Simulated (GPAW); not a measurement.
Here is a GPAW 26.7.0 calculation.

File run.py:

```python
from ase import Atoms
from ase.dft.bandgap import bandgap
from ase.io import write
from ase.units import GPa
from gpaw import GPAW, PW

atoms = Atoms(['Tl', 'I'],
              cell=[[4.198, 0.0, 0.0],
                    [0.0, 4.198, 0.0],
                    [0.0, 0.0, 4.198]],
              scaled_positions=[[0.0, 0.0, 0.0],
                                [0.5, 0.5, 0.5]],
              pbc=True)

calc = GPAW(mode=PW(600),
            xc='LDA',
            kpts={'size': (6, 6, 6), 'gamma': True},
            occupations={'name': 'fermi-dirac', 'width': 0.05},
            nbands=19,
            convergence={'density': 1e-05, 'energy': 1e-05},
            maxiter=150,
            txt='gpaw.txt')
atoms.calc = calc
energy = atoms.get_potential_energy()
forces = atoms.get_forces()
stress = atoms.get_stress()
calc.write('gs.gpw')
write('result.traj', atoms)
print(f'Energy: {energy:.6f} eV')
print('Forces (eV/A):')
print(forces.round(4))
print('Stress (GPa):', (stress / GPa).round(3))
print('Fermi level:', round(calc.get_fermi_level(), 4), 'eV')
print(f'Gap: {bandgap(calc)[0]:.4f} eV, direct: {bandgap(calc, direct=True)[0]:.4f} eV')

path = atoms.cell.bandpath('GXMGRX,MR', npoints=100, eps=1e-4)
bs_calc = calc.fixed_density(kpts=path, symmetry='off', nbands=33,
                             convergence={'bands': 'CBM+6.0', 'eigenstates': 1e-6}, txt='bands.txt')
bs = bs_calc.band_structure()
bs.write('bs.json')
print(f'Gap on the path: {bandgap(bs_calc)[0]:.4f} eV')
```

Potentials or basis: the program's PAW data sets (release 1.2.1) made for this functional, pw.

Command:

```bash
$ OMP_NUM_THREADS=1 python run.py
```

Question: Predict the pressure.

Answer: -2.2 GPa.

Question: Estimate the band gap on the k mesh.

Answer: 1.44 eV, indirect (least direct gap 1.78 eV).

Question: Predict the band gap along the path.

Answer: 1.44 eV, indirect (least direct gap 1.78 eV).

Levels at the corners of the path, in eV from the valence-band top:
```csv
point,band 8,band 9,band 10,band 11,band 12,band 13
Γ,-1.02,-1.02,-1.02,5.68,5.68,6.30
X,-0.39,-0.39,-0.09,1.68,4.54,4.54
M,-2.88,-2.88,-0.23,4.60,4.60,5.87
Γ,-1.02,-1.02,-1.02,5.68,5.68,6.30
R,-1.79,-1.79,-1.79,1.44,1.44,1.44
X,-0.39,-0.39,-0.09,1.68,4.54,4.54
M,-2.88,-2.88,-0.23,4.60,4.60,5.87
R,-1.79,-1.79,-1.79,1.44,1.44,1.44
```

Caveat: spin-orbit coupling is left out, which as a rule narrows the gap of such compounds by several tenths of an eV.

Timing: the LDA band structure behind this (2 atoms in its input) needed 2 min (wall time) on one thread of Intel Xeon at 2.5 GHz (Skylake/Cascade Lake). The host was shared with other jobs, which can slow a run.
